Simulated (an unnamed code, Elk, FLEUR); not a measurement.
# One calculation of BaBrF, 3 ways

```
CELL_PARAMETERS angstrom
4.50800 0.00000 0.00000
0.00000 4.50800 0.00000
0.00000 0.00000 7.44100
ATOMIC_POSITIONS crystal
Ba 0.00000 0.50000 0.80890
Ba 0.50000 0.00000 0.19110
Br 0.00000 0.50000 0.35030
Br 0.50000 0.00000 0.64970
F 0.50000 0.50000 0.00000
F 0.00000 0.00000 0.00000
```

Alike in all runs: task band structure; functional PBEsol; k mesh 6 × 6 × 4; occupations fermi-dirac, width 0.05 eV; no spin polarisation; no spin-orbit coupling. Gaps are the smaller of the mesh's and the band path's.

```csv
program and potentials,plane-wave cutoff (eV),notes,band gap (eV)
"FLEUR, all-electron, FLAPW",-,-,4.72
"Elk, all-electron APW+lo",-,-,?
"unnamed code, all-electron LAPW, scalar-relativistic",-,-,4.72
```

Question: Estimate from the other rows what the run with Elk, all-electron APW+lo gave.

Answer: Band gap 4.73 eV. The other rows, which needn't bracket it: band gap 4.72.
